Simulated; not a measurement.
# Band structure of VIr

```xyz
4
Lattice="2.8749 -3.3641 0.0000 2.8749 3.3641 0.0000 0.0000 0.0000 2.8192" Properties=species:S:1:pos:R:3 pbc="T T T"
V     1.7080    0.0000    0.0000
V     4.0419    0.0000    0.0000
Ir    2.8749    1.9072    1.4096
Ir    2.8749   -1.9072    1.4096
```

Atom numbers follow the list: V1, V2, Ir3, Ir4.

The conventional cell has a = 5.750 Å, b = 6.728 Å, c = 2.819 Å, α = 90.00°, β = 90.00°, γ = 90.00°. Around V (atom 1) lie 1 V at 2.33 Å and 8 Ir at 2.64 to 2.65 Å. Ir (atom 3) is surrounded by 8 V at 2.64 to 2.65 Å and 5 Ir at 2.82 to 2.91 Å.

The cell is the one relaxed in the Materials Project (mp-569250), not relaxed further here; entries there can be hypothetical.

No spin–orbit coupling, which matters for the heavy atoms here.

All numbers below come from an electronic-structure code, DFT, PBE, all-electron LAPW, scalar-relativistic.

Settings: a Γ-centred 8×8×13 k mesh, Fermi–Dirac smearing of 0.05 eV, basis error target 1 meV/atom, no spin polarisation.

Points in fractions of the reciprocal vectors of this cell: Γ (0, 0, 0), Y (-0.5, 0.5, 0), C0 (-0.433, 0.567, 0), Σ0 (0.433, 0.433, 0), Z (0, 0, 0.5), A0 (0.433, 0.433, 0.5), E0 (-0.433, 0.567, 0.5), T (-0.5, 0.5, 0.5). The path joins them by straight lines in the order Γ–Y–C0–Σ0–Γ–Z–A0–E0–T; legs that retrace an earlier one aren't tabulated. Energies are in eV from the Fermi level.

(1) List the levels at A0 between -20 and 9 eV.

(2) List the levels at Γ between -20 and 9 eV.

(3) List the levels at T between -20 and 9 eV.

(4) What is the band gap?

Results:

(1) -6.15, -5.84, -5.82, -5.74, -4.64, -4.26, -3.41, -3.34, -1.43, -0.93, -0.29, 0.15, 0.52, 1.03, 1.16, 1.26, 1.64, 1.91, 2.43, 2.46, 2.82, 3.16, 3.48, 3.94, 7.27, 8.51.

(2) -9.15, -6.12, -5.93, -5.78, -5.56, -2.95, -2.91, -2.26, -2.15, -1.83, -1.09, -0.53, -0.44, 0.22, 0.24, 0.67, 0.72, 1.92, 2.21, 2.59, 2.67, 2.74, 3.82, 6.36, 7.21.

(3) -6.16, -5.95 (×2), -5.77, -4.68, -4.33, -3.29, -3.26, -1.48, -0.35, -0.30, 0.21, 0.62, 0.81, 1.26, 1.51, 1.54, 1.92, 2.66, 2.68, 2.78, 2.91, 3.03, 3.72, 7.30, 8.18.

(4) none: bands cross the Fermi level, a metal.

Cost: the run behind this (4 atoms in its input) took 5.4 min of wall time on one thread (processor not recorded). The program was a development build.
